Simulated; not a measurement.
Telling polymorphs of KCaF3 apart by 39K

All values are calculated (DFT, PBE, plane waves and PAW, scalar-relativistic, 420 eV cutoff), not measured. Q(39K) = 60.30 mb, I = 3/2. The cells come from the Materials Project (computed, not necessarily observed phases), with the atoms as given. Calculated pressures reach 2 GPa in size in them. Spin–orbit coupling is left out.

Question: Rank the structures by their largest 39K |C_Q|, smallest first.
A.
KCaF3
Space group P2_1/m (No. 11); a = 6.2247, b = 8.8741, c = 6.2726 Å, β = 90.39°.

```csv
site,Wyckoff,site symmetry,x,y,z
K1,2e,m,0.0004,0.2500,0.4698
K3,2e,m,0.5027,0.2500,0.9755
Ca5,2a,-1,0.0000,0.5000,0.0000
Ca7,2d,-1,0.5000,0.5000,0.5000
F9,2e,m,0.0647,0.2500,0.0381
F11,2e,m,0.4310,0.2500,0.4967
F13,4f,1,0.3002,0.5232,0.7992
F17,4f,1,0.7976,0.4576,0.7027
```
B.
KCaF3
Space group Pnma (No. 62); a = 6.2206, b = 8.7158, c = 6.1278 Å.

| site | Wyckoff | site symmetry | x | y | z |
| --- | --- | --- | --- | --- | --- |
| K | 4c | .m. | 0.0397 | 0.2500 | 0.4912 |
| Ca | 4a | -1 | 0.0000 | 0.0000 | 0.0000 |
| F9 | 8d | 1 | 0.2919 | 0.4570 | 0.2067 |
| F17 | 4c | .m. | 0.9715 | 0.2500 | 0.9183 |

Answer: B (1.71 MHz), A (2.56 MHz).

Timing: of two timed runs behind this (inputs of 20 atoms), the shorter took 23 s of wall time and the longer 47 s, on one thread of AMD EPYC 9R45 (Zen 5) or Arm Neoverse V2. Launch command: `dft run input.yaml --threads 1 --pin off --max-ram 2560MiB --backend cpu --events-out ev --progress --plain --runs-dir out`. The hosts were shared, and the program was a development build.
